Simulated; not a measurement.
## Compressing Sn$_{2}$Ir: a fit and a missing row

Sn$_{2}$Ir, Fm-3m, a = 6.436 Å. The structure is a COD entry; whether it is the stable form wasn't checked. The program: PBE, PAW, 420 eV, Γ-centred 12×12×12 mesh on 3 atoms, Gaussian smearing 0.10 eV; no spin polarisation. Symmetry fixes shape and atoms, so the cell is only scaled; pressure is positive in compression.

```tsv
V (Å³/atom)	P (GPa)
19.551	?
20.217	13.16
20.884	7.90
21.550	3.57
22.217	-0.04
22.883	-3.04
23.550	-5.55
24.438	-8.28
```

Q: Take V0 = 22.217 Å³/atom, count pressures from its P0 = -0.04 GPa, fit the third-order Birch–Murnaghan form to the other rows, and predict the missing pressure.

A: With the Eulerian strain f = ½[(V0/V)^(2/3) − 1] and y = (P − P0)/[3f(1 + 2f)^(5/2)], the form is the line y = B0 + 1.5 B0 (B0′ − 4) f. Rows (f, y): 0.03245, 115.9; 0.02106, 113.4; 0.01026, 111.5; -0.00975, 107.7; -0.01905, 106.2; -0.03077, 104.6. Means f = 0.0007000, y = 109.88; Σ(Δf)² = 0.003004, ΣΔfΔy = 0.5399; the slope is their ratio. y = 109.8 + 179.8 f GPa, so B0 = 109.8 GPa and B0′ = 4 + 2 × (179.8)/(3 × 109.8) = 5.09. At V = 19.551, f = 0.04448, y = 117.80 and P = 19.41 GPa. The run gave 19.64 GPa, so the fit is 0.23 GPa too low, 0.82 % of the span of the series, against an rms of 0.02 GPa on the fitted rows. The row lies outside the fitted range. The points of y bend away from a line: a fourth-order term fitted to them gives P = 19.55 GPa at this row's volume (the line 19.41, the run 19.64).

Spin–orbit coupling is left out, which can shift energies with elements as heavy as these.

Wall-clock times with 3 atoms in the input, where recorded: PBE single point (7 runs), 5.6 to 7.7 s each; PBE cell relaxation, 40 s. They ran on one thread of Arm Neoverse V1. Launch command: `dft run input.yaml --threads 1 --pin off --max-ram 2560MiB --backend cpu --events-out ev --progress --plain --runs-dir out`. Each time covers all that its run computed. The hosts were shared, so the times are rough. The program was a development build.
